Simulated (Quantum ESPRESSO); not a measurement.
**ScPt under changes of volume**

One of the cells (17.483 Å³/atom); the others are scaled copies at fixed shape and fractional positions:

```xyz
2
Lattice="3.2700 0.0000 0.0000 0.0000 3.2700 0.0000 0.0000 0.0000 3.2700" Properties=species:S:1:pos:R:3 pbc="T T T"
Pt    0.0000    0.0000    0.0000
Sc    1.6350    1.6350    1.6350
```

```yaml
Program: Quantum ESPRESSO 7.5
Functional: PBE
Potentials_or_basis: SSSP 1.3 efficiency PBE
Cutoff: 816 eV
Density_cutoff: 5987 eV
k_mesh: 8 × 8 × 8
Occupations: fermi-dirac, width 0.05 eV
Spin: no spin polarisation
```

```tsv
volume (Å³/atom)	energy over the lowest point (meV/atom)	pressure (GPa)
16.434	69.36	15.0
16.784	40.57	11.1
17.133	19.94	7.5
17.483	6.73	4.3
17.833	?	?
18.182	0.00	-1.4
18.532	5.27	-3.8
```

Q: What does the run at 17.833 Å³/atom give?

A: Energy over the lowest point 0.29 meV/atom; pressure 1.3 GPa.

Worked out: A Birch-Murnaghan fit of order 3 (a polynomial in V^(-2/3)) to the other rows has its minimum at 18.02 Å³/atom with B0 = V·E''(V) = 138 GPa and B' = 3.8. It gives 0.29 meV/atom at 17.833 Å³/atom, against the run's 0.29, and -dE/dV = 1.5 GPa, against 1.3.

Energies are extrapolated to zero smearing.

Run times: 7 timed runs behind this (PBE single point; inputs of 2 atoms) took 21 to 26 s of wall time each (median 22 s), on one thread of Arm Neoverse V1. Launch command: `OMP_NUM_THREADS=1 pw.x -in pw.in > pw.out`. The hosts were shared, so the times are rough.
